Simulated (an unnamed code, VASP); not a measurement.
**Cross-check of GaP between VASP and the unnamed code**

Aim: how closely do two programs agree when they are given the same cell, functional and k mesh? The cell is taken from a series of VASP runs on this material, whose earlier steps may have relaxed, scaled or displaced it; both programs get it as it stands.

Main program and level: unnamed code; plane waves, with VASP 6.6.1 beside it; band structure at LDA, spin-orbit coupling and single point at LDA, spin-orbit coupling.

### 1. Starting point

Symmetry: F-43m, No. 216, cubic system. The conventional cell has a = 5.451 Å, b = 5.451 Å, c = 5.451 Å, α = 90.00°, β = 90.00°, γ = 90.00°. Nearest to Ga lie 4 P at 2.36 Å. Nearest to P lie 4 Ga at 2.36 Å. Farther neighbours are not listed.

### 2. VASP: band structure, LDA, spin-orbit coupling

Levels along a path test the potential and the projectors away from the mesh points.

Lines of VASP's logs that name or quote its potential files are left out.

The input, INCAR:

```
SYSTEM = GaP
PREC = Accurate
ENCUT = 400
EDIFF = 1E-06
NELM = 100
ISMEAR = 0
SIGMA = 0.02
LREAL = .FALSE.
ALGO = Normal
GGA = CA
LNONCOLLINEAR = .TRUE.
MAGMOM = 0 0 0 0 0 0
NBANDS = 30
GGA_COMPAT = .FALSE.
LASPH = .TRUE.
LSORBIT = .TRUE.
LORBIT = 11
LWAVE = .FALSE.
LCHARG = .FALSE.
KPAR = 4
ISIF = 2
```

The input, POSCAR:

```
GaP
1.0
    0.0000000000      2.7252500000      2.7252500000
    2.7252500000      0.0000000000      2.7252500000
    2.7252500000      2.7252500000      0.0000000000
Ga P
1 1
Direct
    0.0000000000      0.0000000000      0.0000000000
    0.7500000000      0.7500000000      0.7500000000
```

The input, KPOINTS:

```
Automatic mesh
0
Gamma
8 8 8
0 0 0
```

The input, KPOINTS_OPT:

```
Line mode
16
Line-mode
Reciprocal
  0.00000000   0.00000000   0.00000000 GAMMA
  0.50000000   0.00000000   0.50000000 X

  0.50000000   0.00000000   0.50000000 X
  0.50000000   0.25000000   0.75000000 W

  0.50000000   0.25000000   0.75000000 W
  0.37500000   0.37500000   0.75000000 K

  0.37500000   0.37500000   0.75000000 K
  0.00000000   0.00000000   0.00000000 GAMMA

  0.00000000   0.00000000   0.00000000 GAMMA
  0.50000000   0.50000000   0.50000000 L

  0.50000000   0.50000000   0.50000000 L
  0.62500000   0.25000000   0.62500000 U

  0.62500000   0.25000000   0.62500000 U
  0.50000000   0.25000000   0.75000000 W

  0.50000000   0.25000000   0.75000000 W
  0.50000000   0.50000000   0.50000000 L

  0.50000000   0.50000000   0.50000000 L
  0.37500000   0.37500000   0.75000000 K

  0.62500000   0.25000000   0.62500000 U
  0.50000000   0.00000000   0.50000000 X
```

The projector-augmented-wave data sets are Ga_d and P (LDA family, release 64).

Started as:

```sh
$ mpirun -np 4 vasp_ncl
```

Numbers of over 12 decimals in the logs are rounded to 6 here.

The program printed:

```text
[banner, memory and clock lines left out]
running    4 mpi-ranks, on    1 nodes
 distrk:  each k-point on    1 cores,    4 groups
 distr:  one band on    1 cores,    1 groups

 POSCAR found type information on POSCAR GaP
 POSCAR found :  2 types and       2 ions
 LDA part: xc-table for (Slater(with rela. corr.)+CA(PZ))
 , standard interpolation
 POSCAR, INCAR and KPOINTS ok, starting setup
 FFT: planning ... GRIDC
 FFT: planning ... GRID_SOFT
 FFT: planning ... GRID
 WAVECAR not read
 entering main loop
       N       E                     dE             d eps       ncg     rms          rms(c)
DAV:   1     0.115211905730E+03    0.11521E+03   -0.72584E+03  2876   0.151E+03
DAV:   2     0.439451468126E+01   -0.11082E+03   -0.10443E+03  2718   0.391E+02
DAV:   3    -0.102627597664E+02   -0.14657E+02   -0.14471E+02  3076   0.106E+02
DAV:   4    -0.107527420545E+02   -0.48998E+00   -0.48902E+00  3120   0.210E+01
DAV:   5    -0.107643560912E+02   -0.11614E-01   -0.11611E-01  3170   0.305E+00    0.435E+00
DAV:   6    -0.104950255378E+02    0.26933E+00   -0.31459E-01  3824   0.108E+01    0.262E+00
DAV:   7    -0.104506589591E+02    0.44367E-01   -0.13416E-01  3126   0.257E+00    0.108E+00
DAV:   8    -0.104462624997E+02    0.43965E-02   -0.20482E-02  3366   0.221E+00    0.246E-01
DAV:   9    -0.104459800422E+02    0.28246E-03   -0.22973E-03  3826   0.938E-01    0.122E-01
DAV:  10    -0.104460087544E+02   -0.28712E-04   -0.27761E-04  4030   0.197E-01    0.306E-02
DAV:  11    -0.104460063068E+02    0.24477E-05   -0.56180E-05  3558   0.123E-01    0.124E-02
DAV:  12    -0.104460097142E+02   -0.34074E-05   -0.74330E-06  2892   0.280E-02    0.832E-03
DAV:  13    -0.104460095872E+02    0.12698E-06   -0.45499E-07  1866   0.858E-03
   1 F= -.10446010E+02 E0= -.10446010E+02  d E =-.247504E-17  mag=    -0.0000     0.0000    -0.0000
 Start KPOINTS_OPT (optional k-point list driver)
k-point batch [1-43\160]
       N       E                     dE             ncg
DAV:   1     0.800161098850E+03   -0.18834E+05     2900
DAV:   2    -0.396460810249E+04   -0.47648E+04     2694
DAV:   3    -0.459612968916E+04   -0.63152E+03     3132
DAV:   4    -0.461608114167E+04   -0.19951E+02     3236
DAV:   5    -0.461650929868E+04   -0.42816E+00     3186
DAV:   6    -0.461653117717E+04   -0.21878E-01     3892
DAV:   7    -0.461653138563E+04   -0.20846E-03     3230
DAV:   8    -0.461653138815E+04   -0.25223E-05     2846
DAV:   9    -0.461653138849E+04   -0.33620E-06     2080
[...]
k-point batch [130-160\160]
       N       E                     dE             ncg
DAV:   1     0.652907975621E+04   -0.16654E+05     2094
DAV:   2     0.308483062742E+04   -0.34442E+04     1992
DAV:   3     0.264164696621E+04   -0.44318E+03     2216
DAV:   4     0.262797867359E+04   -0.13668E+02     2280
DAV:   5     0.262766921790E+04   -0.30946E+00     2290
DAV:   6     0.262765124331E+04   -0.17975E-01     2804
DAV:   7     0.262765108754E+04   -0.15577E-03     2356
DAV:   8     0.262765108552E+04   -0.20248E-05     1990
DAV:   9     0.262765108526E+04   -0.26143E-06     1536
```

From OUTCAR (step 2):

```text
ion  position               nearest neighbor table
   1  0.000  0.000  0.000-   2 2.36   2 2.36   2 2.36   2 2.36
   2  0.750  0.750  0.750-   1 2.36   1 2.36   1 2.36   1 2.36

  LATTYP: Found a face centered cubic cell.
 ALAT       =     5.4505000000

 Subroutine GETGRP returns: Found 24 space group operations
 (whereof 24 operations were pure point group operations)

The static configuration has the point symmetry T_d .

 Found     43 irreducible k-points:

   k-points           NKPTS =     43   k-points in BZ     NKDIM =     43   number of bands    NBANDS=     30

   dimension x,y,z NGX =    28 NGY =   28 NGZ =   28
   dimension x,y,z NGXF=    56 NGYF=   56 NGZF=   56

   ENCUT  =  400.0 eV  29.40 Ry    5.42 a.u.   6.29  6.29  6.29*2*pi/ulx,y,z

   NELECT =      18.0000    total number of electrons

 k-points in reciprocal lattice and weights: Automatic mesh
   0.00000000  0.00000000  0.00000000       0.002
   0.12500000  0.00000000  0.00000000       0.008
  -0.12500000  0.00000000  0.00000000       0.008
   0.25000000  0.00000000  0.00000000       0.008
  -0.25000000  0.00000000  0.00000000       0.008
   0.37500000  0.00000000  0.00000000       0.008
  -0.37500000  0.00000000  0.00000000       0.008
   0.50000000  0.00000000  0.00000000       0.008
   0.12500000  0.12500000  0.00000000       0.012
[...]
-0.37500000  0.50000000  0.12500000       0.023
  -0.25000000  0.50000000  0.25000000       0.012

 average (electrostatic) potential at core
       1 -66.5581       2 -84.6296

 E-fermi :   4.6437

 k-point     1 :       0.0000    0.0000    0.0000
  band No.  band energies     occupation
    ...
     14       4.4453      1.00000
     15       4.5333      1.00000
     16       4.5333      1.00000
     17       4.5333      1.00000
     18       4.5333      1.00000
     19       6.1414      0.00000
     20       6.1414      0.00000
     21       8.1798      0.00000
     22       8.1798      0.00000
     23       8.3542      0.00000
    ...

 k-point     2 :       0.1250    0.0000    0.0000
  band No.  band energies     occupation
    ...
     14       2.8322      1.00000
     15       4.2392      1.00000
     16       4.2392      1.00000
     17       4.2994      1.00000
     18       4.3029      1.00000
     19       6.8021      0.00000
     20       6.8021      0.00000
     21       8.5816      0.00000
     22       8.5816      0.00000
     23       8.7050      0.00000
    ...

 k-point     3 :      -0.1250    0.0000    0.0000
  band No.  band energies     occupation
    ...
     14       2.8322      1.00000
     15       4.2392      1.00000
     16       4.2392      1.00000
     17       4.2994      1.00000
     18       4.3029      1.00000
     19       6.8021      0.00000
     20       6.8021      0.00000
     21       8.5816      0.00000
     22       8.5816      0.00000
     23       8.7050      0.00000
    ...

  Total       -0.7430656     -0.7430656     -0.7430656      0.0000000      0.0000000      0.0000000
  in kB      -29.4095734    -29.4095734    -29.4095734      0.0000000      0.0000000      0.0000000
  external PRESSURE =     -29.4095734 kB  Pullay stress =       0.0000000 kB

  energy-cutoff  :      400.00
  volume of cell :       40.48
      direct lattice vectors                 reciprocal lattice vectors
     0.000000000  2.725250000  2.725250000    -0.183469406  0.183469406  0.183469406
     2.725250000  0.000000000  2.725250000     0.183469406 -0.183469406  0.183469406
     2.725250000  2.725250000  0.000000000     0.183469406  0.183469406 -0.183469406

 POSITION                                       TOTAL-FORCE (eV/Angst)
 -----------------------------------------------------------------------------------
      0.00000      0.00000      0.00000        -0.000000     -0.000000     -0.000000
      4.08788      4.08788      4.08788         0.000000      0.000000      0.000000
 -----------------------------------------------------------------------------------
    total drift:                               -0.000000     -0.000000     -0.000000

  FREE ENERGIE OF THE ION-ELECTRON SYSTEM (eV)
  ---------------------------------------------------
  free  energy   TOTEN  =       -10.4460095872 eV

  energy  without entropy=      -10.4460095872  energy(sigma->0) =      -10.44600959

 Spin-Orbit-Coupling matrix elements
 Ion:    1  E_soc:     -0.0122464
 Ion:    2  E_soc:     -0.0009506

 total charge
# of ion       s       p       d       tot
------------------------------------------
    1        0.875   0.860  10.010  11.745
    2        1.025   1.513   0.000   2.538
--------------------------------------------------
tot          1.900   2.372  10.010  14.282

 magnetization (x)
# of ion       s       p       d       tot
------------------------------------------
    1       -0.000   0.000   0.000   0.000
    2       -0.000  -0.000   0.000  -0.000
--------------------------------------------------
tot         -0.000   0.000   0.000  -0.000

 magnetization (y)
# of ion       s       p       d       tot
------------------------------------------
    1        0.000   0.000   0.000   0.000
    2        0.000   0.000   0.000   0.000
--------------------------------------------------
tot          0.000   0.000   0.000   0.000

 magnetization (z)
# of ion       s       p       d       tot
------------------------------------------
    1        0.000   0.000   0.000   0.000
    2       -0.000  -0.000   0.000  -0.000
--------------------------------------------------
tot         -0.000  -0.000   0.000  -0.000

[... 3 further parts left out ...]
```

The run ends at a pressure of -2.94 GPa.

### 3. The unnamed code: band structure, LDA, spin-orbit coupling

The unnamed code runs on its fully relativistic PAW (standard-fr) files.

The same cell, functional (in two slightly different forms), mesh and smearing now go to the unnamed code, which takes its cutoff from its data sets.

The input, input.yaml:

```yaml
crystal:
  lattice:
    - [0.0, 2.72525, 2.72525]
    - [2.72525, 0.0, 2.72525]
    - [2.72525, 2.72525, 0.0]
  atoms:
    - { symbol: Ga, position: [0.0, 0.0, 0.0] }
    - { symbol: P, position: [0.75, 0.75, 0.75] }
hamiltonian:
  xc: lda
  pseudopotentials: { kind: paw_fr }
magnetization:
  noncollinear: true
  spin_orbit: true
kpoints:
  mp_grid: { grid: [8, 8, 8] }
  band_path:
    path:
      - [0.0, 0.0, 0.0]
      - [0.16667, 0.0, 0.16667]
      - [0.33333, 0.0, 0.33333]
      - [0.43333, 0.0, 0.43333]
      - [0.5, 0.0, 0.5]
      - [0.5, 0.08333, 0.58333]
      - [0.5, 0.18333, 0.68333]
      - [0.5, 0.25, 0.75]
      - [0.45, 0.3, 0.75]
      - [0.40833, 0.34167, 0.75]
      - [0.35, 0.35, 0.7]
      - [0.225, 0.225, 0.45]
      - [0.075, 0.075, 0.15]
      - [0.03333, 0.03333, 0.03333]
      - [0.23333, 0.23333, 0.23333]
      - [0.4, 0.4, 0.4]
      - [0.51667, 0.46667, 0.51667]
      - [0.55833, 0.38333, 0.55833]
      - [0.60833, 0.28333, 0.60833]
      - [0.60833, 0.25, 0.64167]
      - [0.55833, 0.25, 0.69167]
      - [0.51667, 0.25, 0.73333]
      - [0.5, 0.3, 0.7]
      - [0.5, 0.38333, 0.61667]
      - [0.5, 0.48333, 0.51667]
      - [0.475, 0.475, 0.55]
      - [0.425, 0.425, 0.65]
      - [0.38333, 0.38333, 0.73333]
      - [0.59167, 0.18333, 0.59167]
      - [0.55, 0.1, 0.55]
      - [0.5, 0.0, 0.5]
    npoints: 1
scf:
  occupations: { method: gaussian, width: 0.02 }
  n_extra_bands: 14
output:
  forces: true
  stress: true
  eigenvalues: true
```

Started as:

```sh
$ dft run input.yaml --threads 2 --pin off --max-ram 4608MiB --backend cpu --events-out ev --progress --plain --runs-dir out
```

The program printed:

```text
scf.n_extra_bands = 14 over 18 filled bands (N_el = 18.0): the run solves 32 bands
Engine: dft, aarch64-unknown-linux-gnu
Pseudopotentials: kind: paw_fr
Pseudopotential: Ga, paw_fr, valence charge 13, recommended cutoff 420 eV (normal), Ga.paw#standard-fr
Pseudopotential: P, paw_fr, valence charge 5, recommended cutoff 420 eV (normal), P.paw#standard-fr
Functional definition: SPW92
  exchange = slater_x
  correlation = pw_c
non-collinear run that drives no moment, with spin-orbit: no starting moment large enough to seed its density (crystal.atoms[].spin), no starting occupations that ask for one, no magnetisation constraint and no magnetic field, so the semilocal B_xc is pinned to zero
Crystal: 2 atoms, lattice volume = 40.481 Å³
Basis set: ecut = 420 eV, 749 PW (Γ)
Bands: 32, of which v1, the nominal top of the filled ones, is band 18 counted from 1 (17 counted from 0)
Symmetry: 24 space group operations + 24 with time reversal
Magnetic group: BNS 216.75 (UNI 1577), of the structure as read, at distance tolerance 3.4e-5 Å
k-points: 29 of 512 (time reversal used)
Projection manifold: j_resolved (fully-relativistic pseudo-atomic orbitals)
Non-local potential: Ga, projectors of the file, l = 0: 2, l = 1: 4, l = 2: 6, l = 3: 2
Non-local potential: P, projectors of the file, l = 0: 2, l = 1: 4, l = 2: 4
PAW form: soft (Blöchl's): semilocal exchange-correlation on the pseudo side does not see the compensation charge
PAW frozen core: Ga, regenerated for the run's functional, and the local potential with it (the file was generated under x = pbe(κ = 0.804, μ = 0.219515), c = pbe(β = 0.066725))
PAW frozen core: P, regenerated for the run's functional, and the local potential with it (the file was generated under x = pbe(κ = 0.804, μ = 0.219515), c = pbe(β = 0.066725))
PAW one-centre angular grid: Ga, 590 points (default); XC on 64 Gauss nodes
PAW one-centre angular grid: P, 110 points (default); XC on 64 Gauss nodes
Initial density: superposition of atomic densities (chi_scale 0.1, normalization cell, long waves kept (reshape's long-wave potential 0.00 eV rms))
Initial wavefunctions: pseudopotential atomic-orbital guess
Functional: x = slater, c = lda
SCF iter   1: F=—  HF=-4434.034088 eV  |F-HF|=—  |Δ(HF+E_count)|=         —  Δρ=4.02e-2  dr2=6.23e-1  dr2_m=0.00e0 (ungated)  ethr=3.10e-3  |M|=0.00e0 ∫|m|=0.00e0 μB  |m|>n=0.0e0 m-floor=0.0e0 τ_xc=0.0e0  β_m=0.30  ⟨swp⟩=9.1  Hψ=6338  notcnv=0  defer=31
preconditioner: auto → none  [insulator: Δε(μ)=1.771 eV  Ē_g=17.875 eV  σ=0.020 eV  W_gap=1.00  n_scr=14 (ndim 8)  ℏωp=24.8 eV  f_vac=0.000  D(μ)=0.00/eV (n_scr^D=0)  ε∞_Penn≈2.9]
SCF iter   2: F=—  HF=-4433.887554 eV  |F-HF|=—  |Δ(HF+E_count)|=   1.47e-1  Δρ=2.54e-2  dr2=1.96e-1  dr2_m=0.00e0 (ungated)  ethr=3.10e-3  |M|=0.00e0 ∫|m|=0.00e0 μB  |m|>n=0.0e0 m-floor=0.0e0 τ_xc=0.0e0  β_m=0.47  ⟨swp⟩=2.0  Hψ=1344  notcnv=0  defer=214
SCF iter   3: F=—  HF=-4433.832360 eV  |F-HF|=—  |Δ(HF+E_count)|=   5.52e-2  Δρ=6.13e-3  dr2=8.22e-3  dr2_m=0.00e0 (ungated)  ethr=1.09e-3  |M|=0.00e0 ∫|m|=0.00e0 μB  |m|>n=0.0e0 m-floor=0.0e0 τ_xc=0.0e0  β_m=0.53  ⟨swp⟩=2.3  Hψ=1035  notcnv=0  defer=222
SCF iter   4: F=—  HF=-4433.830862 eV  |F-HF|=—  |Δ(HF+E_count)|=   1.50e-3  Δρ=1.47e-3  dr2=2.71e-4  dr2_m=0.00e0 (ungated)  ethr=4.57e-5  |M|=0.00e0 ∫|m|=0.00e0 μB  |m|>n=0.0e0 m-floor=0.0e0 τ_xc=0.0e0  β_m=0.55  ⟨swp⟩=3.6  Hψ=1514  notcnv=0  defer=222
SCF iter   5: F=—  HF=-4433.830799 eV  |F-HF|=—  |Δ(HF+E_count)|=   6.25e-5  Δρ=3.08e-4  dr2=2.38e-5  dr2_m=0.00e0 (ungated)  ethr=1.51e-6  |M|=0.00e0 ∫|m|=0.00e0 μB  |m|>n=0.0e0 m-floor=0.0e0 τ_xc=0.0e0  β_m=0.58  ⟨swp⟩=2.0  Hψ=1111  notcnv=0  defer=222
SCF iter   6: F=—  HF=-4433.830789 eV  |F-HF|=—  |Δ(HF+E_count)|=   1.05e-5  Δρ=6.51e-5  dr2=5.76e-7  dr2_m=0.00e0 (ungated)  ethr=1.32e-7  |M|=0.00e0 ∫|m|=0.00e0 μB  |m|>n=0.0e0 m-floor=0.0e0 τ_xc=0.0e0  β_m=0.72  ⟨swp⟩=2.0  Hψ=1392  notcnv=0  defer=222
SCF iter   7: F=-4433.830789 eV  HF=-4433.830789 eV  |F-HF|=2.65e-8  |Δ(HF+E_count)|=   9.73e-8  Δρ=7.68e-6  dr2=2.12e-8  dr2_m=0.00e0 (ungated)  ethr=5.56e-10  |M|=0.00e0 ∫|m|=0.00e0 μB  |m|>n=0.0e0 m-floor=0.0e0 τ_xc=0.0e0  ⟨swp⟩=11.7  Hψ=5128  notcnv=0
SCF 1 converged in 7 iterations: F = -4433.830789 eV  dr2 = 2.12e-8
  greatest PAW one-centre occupation: 0.994 electrons in one spin orbital (limit 2), on the Ga atom at site 0 (counted from 0), in its partial waves of l = 2
NSCF: frozen V_eff on 31 k-points
SCF converged after 7 iterations
Magnetization: |M| = 0.0000 μB,  M = (+0.0000, +0.0000, +0.0000) μB
Absolute magnetization: 0.0000 μB (∫|m|)
  site 0: m = (+0.0000, +0.0000, +0.0000) μB, |m| = 0.0000 μB  (R = 0.97 Å)
  site 1: m = (+0.0000, +0.0000, +0.0000) μB, |m| = 0.0000 μB  (R = 0.97 Å)
Free energy (F): -4433.830789 eV
Harris-Foulkes:  -4433.830789 eV  (|F-HF|=2.65e-8)
Internal energy: -4433.830789 eV  (E = F + TS)
E sigma→0 (E₀):  -4433.830789 eV
Fermi energy:    7.600644 eV
--- Per-component energies (eV) ---
  E_band       = -64.439500
  E_kinetic    = 186.654445
  E_local      = -2205.870178  (includes V_loc(G=0)·N_el)
  E_nonlocal   = 462.125953
  E_hartree    = 1017.376865
  E_xc         = -130.101792
  E_vxc        = -119.635437  (∫ρ·V_xc dr)
  E_paw        = -2453.222378  (= ΣΔE_a)
  E_vpaw       = -422.472189  (= ΣTr[D̂ρ^β])
  E_aug_tail   = -0.000117  (compensation charges beyond the density's cutoff)
  E_ewald      = -1312.644944
  E_core_change = 1.851356  (= ΣΔE_core)
  E_smearing   = -0.000000  (= −TS)
  E_closure    = -0.000000  (closes the sum)
  Σ components = -4433.830789   (vs F -4433.830789, Δ=0.00e0)
--- Forces (eV/Å), atoms counted from 1 ---
  atom   1  Ga    -0.00000000     0.00000000     0.00000000
  atom   2  P      0.00000000    -0.00000000     0.00000000
  max |Σ_I F_I| component: 3.70e-17 eV/Å
--- Stress (GPa, compression-positive) ---
       -2.764355       0.000000       0.000000
        0.000000      -2.764355       0.000000
       -0.000000       0.000000      -2.764355
  P = ⅓ Tr σ = -2.7644 GPa (-27.644 kbar)
--- Band table (eV; the first three rows and the last of 29) ---
  k-point 0: bands = [... 14 lower, 6.8701, 6.8701, 6.8701, 6.8701, 8.4503, 8.4503, 10.5107, 10.5107, ... 10 higher]
  k-point 1: bands = [... 14 lower, 6.5749, 6.5749, 6.6359, 6.6395, 9.1197, 9.1197, 10.9114, 10.9114, ... 10 higher]
  k-point 2: bands = [... 14 lower, 6.1340, 6.1340, 6.2004, 6.2047, 8.8282, 8.8282, 11.4379, 11.4379, ... 10 higher]
  k-point 28: bands = [... 14 lower, 3.2085, 3.2277, 3.3418, 3.3931, 11.4269, 11.4310, 11.5886, 11.6179, ... 10 higher]
```

It took 7.9 s on 2 threads of Arm Neoverse V1, shared host; peak memory 0.43 GiB; 15 s of CPU time.

Reading the cycles: dr2 is the Hartree energy of the density residual (eV), the measure of convergence; HF is the Harris–Foulkes estimate of the energy, which meets the free energy F at convergence.

(Part 1 of 2 ends here.)

[Lines on the potential files, build, host, timing and source positions are cut from VASP's logs without a mark.]

[Logs are printed without paths, hosts, clocks, repeated set-up lines and the standing remarks that a program may print on its own settings, such as how far it seeks lower states.]

[Hosts, paths, dates, database ids (printed as entryN), source tags and the programs' standing remarks are cut or masked in the printed files.]
